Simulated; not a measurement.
Na$_{2}$S: K on a Na site

Theory: DFT PBE, scalar-relativistic, plane waves, PAW. Settings: 420 eV cutoff, 2×2×2 k-mesh, shifted by half a step, Gaussian smearing of 0.01 eV, collinear spin in charge +1, -1 alone.

Host crystal, relaxed:

```xyz
3
Lattice="0.0000 3.2836 3.2836 3.2836 0.0000 3.2836 3.2836 3.2836 0.0000" Properties=species:S:1:pos:R:3 pbc="T T T"
Na    1.6418    1.6418    1.6418
Na    4.9254    4.9254    4.9254
S     0.0000    0.0000    0.0000
```

Supercell of 48 atoms, rows in host cell vectors: 1 1 -3; 1 1 1; 1 -3 1. Atoms relax at the host's cell, keeping the symmetry that the supercell leaves at the site. The cell is small, so energies carry finite-size errors of tenths of an eV. The host's Kohn–Sham gap is 2.45 eV. Atoms are taken from and returned to the elements' standard states. Charged cells are corrected for image charges with the computed static dielectric tensor (mean 7.0) and aligned with the host's potential at far atoms (alignment terms reach 0.21 eV; the program doubts the alignment in some charges, where it is up to 0.21 eV). No band-filling term is added, and the Fermi level counts from the host's valence band top.

Defect: K on a Na site set at (0.250, 0.250, 0.250) of the host cell. Before relaxation its nearest neighbours are 4 S at 2.84 Å, 6 Na at 3.28 Å.

| charge | E_f at the valence band top (eV) | over the neutral state (eV) | moment (μB) | largest move (Å) | atoms near the site |
| --- | --- | --- | --- | --- | --- |
| +1 | 0.65 | 0.32 | 1.00 | 0.14 | 4 S at 2.98 Å, 6 Na at 3.32 Å |
| 0 | 0.33 | 0.00 | 0.00 | 0.14 | 4 S at 2.98 Å, 6 Na at 3.32 Å |
| -1 | 3.54 | 3.22 | 0.50 | 0.14 | 4 S at 2.98 Å, 6 Na at 3.32 Å |

Among the charges computed the stable one is 0 at the valence band top and stays so across the gap. In charge +1, -1 the extra carrier would gain by moving to a band edge of the host, so it isn't bound in the gap. In charge +1, -1 the cell has partly filled bands: a level of the defect may be part filled, the carrier may sit in the host's bands, or levels may cross between the k points, so transitions that involve it are doubtful. Fractional moments come from partly filled bands of the small cell.

Run times: 7 of the runs behind this needed 2.2 s to 2.6 min of wall time each (median 25 s), on 1 to 10 threads of various Arm Neoverse and Intel Xeon processors (where recorded). For example: PBE single point, 11 s on 4 threads; PBE relaxation (3 runs), 95 s to 2.6 min each on 4 threads. Launch command of the longest: `dft run input.yaml --threads 4 --pin off --max-ram 6144MiB --backend cpu --events-out ev --progress --plain --runs-dir out`. This isn't a like-for-like benchmark. Some machines were shared, and the program was a development build.
